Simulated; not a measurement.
Defects and dopants in LaMg2Pd

Calculated with a plane-wave PAW code (scalar-relativistic, PAW set soft_2), not measured. The host crystal, relaxed (Kohn–Sham gap 0.00 eV):

```xyz
8
Lattice="2.1490 -5.1847 0.0000 2.1490 5.1847 0.0000 0.0000 0.0000 8.2608" Properties=species:S:1:pos:R:3 pbc="T T T"
La    2.1490    0.6344    6.1956
La    2.1490   -0.6344    2.0652
Mg    2.1490    3.6043    7.8133
Mg    2.1490   -3.6043    0.4475
Mg    2.1490   -3.6043    3.6829
Mg    2.1490    3.6043    4.5779
Pd    2.1490   -2.3108    6.1956
Pd    2.1490    2.3108    2.0652
```

Atoms are relaxed in small periodic supercells at the host's cell. Formation energies are those of the neutral defect, with atoms from and to the elements' standard states and no corrections; they are left out where an element with a U changes, an open 4f shell is known to end too high at times, atoms moved far or the cell holds a carrier in a band. Distances are those to the atoms of the nearest element, out to 1.25 times the shortest (mean and range); atoms of other elements can lie among them. They are left out where the atom moved off its site or the cell is too small to hold the shell. Moments under 0.05 μB aren't shown.

```csv
defect,method,host atoms,formation energy (eV),"nearest element, host → defect (Å)",notes
H interstitial,PBEsol,32,-0.28,3 Mg: 2.46 (2.28 to 2.82) → 2.44 (2.23 to 2.86),c
Yb on a Mg site,PBEsol,32,0.36,3 Pd: 2.80 (2.79 to 2.83) → 2.85 (2.83 to 2.89),a b d
Pd vacancy,PBEsol,32,2.14,6 Mg: 2.80 (2.79 to 2.83) → 2.80 (2.77 to 2.87),–
```

Notes: a, 4f shell without a U, which puts 4f levels too near the Fermi level; b, the moment set at the start was not kept; c, one start site alone, and another structure may lie lower; d, open f or d shells may hold a state above the lowest.

Among the PBEsol rows the formation energy rises in the order H interstitial (-0.28), Yb on a Mg site (0.36), Pd vacancy (2.14).

Caveats: one start alone; small cells.

Wall times, where recorded: PBEsol single point (3 runs, 32 atoms), 6.3 to 14 s each; PBEsol cell relaxation (3 runs, 8 atoms), 27 to 44 s each; PBEsol relaxation (3 runs, 31 to 33 atoms), 3 to 12 min each. They ran on 8 threads of various Arm Neoverse and Intel Xeon processors. Launch command: `dft run input.yaml --threads 8 --pin off --max-ram 14336MiB --backend cpu --events-out ev --progress --plain --runs-dir out`. The times give a sense of scale, and aren't a controlled comparison. The machines were shared, so the times are rough. The program was a development build.
